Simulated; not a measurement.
SrGaSiH (started from an entry of an open crystallographic database) with hydrogen sites as listed, relaxed with r2SCAN in a PAW code. The symmetry is P3m1 (No. 156, trigonal); conventional cell a = 4.166 Å, c = 4.979 Å, 18.71 Å³ an atom. Sr has 3 H at 2.46 Å and 6 Si at 3.28–3.65 Å; Ga has 1 H at 1.74 Å and 3 Si at 2.46 Å; Si has 3 Ga at 2.46 Å and 6 Sr at 3.28–3.65 Å; H has 1 Ga at 1.74 Å and 3 Sr at 2.46 Å.

The axes x, y and z are those of this cell:
```
CELL_PARAMETERS angstrom
4.16632 0.00000 0.00000
-2.08316 3.60814 0.00000
0.00000 0.00000 4.97856
ATOMIC_POSITIONS crystal
Sr 0.00000 0.00000 0.99988
Ga 0.66667 0.33333 0.55004
Si 0.33333 0.66667 0.44753
H 0.66667 0.33333 0.89945
```

Unstrained: With PBE the valence top lies at k = (-0.021, 0.008, -1/2) and the conduction bottom at M, 0.466 eV higher; the smallest vertical gap, at M, is 1.239 eV. With r2SCAN the valence top lies at k = (-0.021, 0.008, -1/2) and the conduction bottom at M, 0.689 eV higher; the smallest vertical gap, at M, is 1.448 eV. With HSE06 the valence top lies at k = (-0.021, 0.008, -1/2) and the conduction bottom at M, 0.943 eV higher; the smallest vertical gap, at M, is 1.723 eV. Meshes: PBE 12×12×6, r2SCAN 12×12×6, HSE06 6×6×4. Strains are changes of length per length. After each strain the atoms were relaxed again with r2SCAN in this cell and within any symmetry left, so distortions that break it or need a larger cell weren't tested; points keep the names that they have in the unstrained zone. No spin polarisation and no zero-point or thermal motion.

Problem. Apply isotropic -5.26 % on every length. How far does the gap move, against the unstrained cell?

Solution. PBE: the gap goes from 0.466 to 0.439 eV (-0.027 eV); the edges go from (-0.021, 0.008, -1/2) → M to (-0.010, 0.005, -1/2) → M. r2SCAN: the gap goes from 0.689 to 0.636 eV (-0.053 eV); the edges go from (-0.021, 0.008, -1/2) → M to (-0.010, 0.005, -1/2) → M. HSE06: the gap goes from 0.943 to 0.873 eV (-0.070 eV); the edges go from (-0.021, 0.008, -1/2) → M to (-0.010, 0.005, -1/2) → M. The r2SCAN energy rises by 104.3 meV an atom.

Problem. Apply uniaxial +3.06 % along x, other directions held. How far does the gap move, against the unstrained cell?

Solution. PBE: the gap goes from 0.466 to 0.280 eV (-0.186 eV); the M points, equivalent before, split by 203 meV, and the conduction bottom lies at those like (0, 1/2, 0); the edges go from (-0.021, 0.008, -1/2) → M to (0, -0.023, 0.490) → M. r2SCAN: the gap goes from 0.689 to 0.499 eV (-0.190 eV); the M points, equivalent before, split by 207 meV, and the conduction bottom lies at those like (0, 1/2, 0); the edges go from (-0.021, 0.008, -1/2) → M to (0, -0.023, 0.490) → M. HSE06: the gap goes from 0.943 to 0.758 eV (-0.185 eV); the M points, equivalent before, split by 202 meV, and the conduction bottom lies at those like (0, 1/2, 0); the edges go from (-0.021, 0.008, -1/2) → M to (0, -0.023, 0.490) → M. The r2SCAN energy rises by 8.0 meV an atom.

Problem. Estimate what biaxial +1.36 % in x and y, z held does to the gap.

Solution. PBE: the gap goes from 0.466 to 0.422 eV (-0.044 eV); the edges go from (-0.021, 0.008, -1/2) → M to (-0.023, 0.005, 1/2) → M. r2SCAN: the gap goes from 0.689 to 0.644 eV (-0.045 eV); the edges go from (-0.021, 0.008, -1/2) → M to (-0.023, 0.005, 1/2) → M. HSE06: the gap goes from 0.943 to 0.901 eV (-0.042 eV); the edges go from (-0.021, 0.008, -1/2) → M to (-0.023, 0.005, 1/2) → M. The r2SCAN energy rises by 4.0 meV an atom.

Problem. Apply uniaxial +4.97 % along y, other directions held. How far does the gap move, against the unstrained cell?

Solution. PBE: the gap goes from 0.466 to 0.295 eV (-0.171 eV); the edges go from (-0.021, 0.008, -1/2) → M to (-0.031, 0.016, -1/2) → M. r2SCAN: the gap goes from 0.689 to 0.512 eV (-0.177 eV); the edges go from (-0.021, 0.008, -1/2) → M to (-0.031, 0.016, -1/2) → M. HSE06: the gap goes from 0.943 to 0.769 eV (-0.174 eV); the edges go from (-0.021, 0.008, -1/2) → M to (-0.031, 0.016, -1/2) → M. The r2SCAN energy rises by 19.9 meV an atom.

Spin-orbit coupling is left out.

Where an edge lies off the special points, it is a point of the mesh or the k point where a search put PBE's edge or least direct gap, reused for the other functionals, whose own edges may lie a little apart.

Coordinates of k points refer to the reciprocal vectors of the primitive cell of the runs.

The meshes of the hybrids are coarse, so their gaps aren't converged to the digits shown.

Wall times with 4 atoms in the input: PBE single point (5 runs), 4.7 to 14 s each; r2SCAN single point (5 runs), 11 to 29 s each; HSE06 single point (5 runs), 56 to 92 s each. They ran on 4 threads of Arm Neoverse V1. Launch command: `dft run input.yaml --threads 4 --pin off --max-ram 4608MiB --backend cpu --events-out ev --progress --plain --runs-dir out`. Each time covers all that its run computed. The hosts were shared, so the times are rough. The program was a development build.
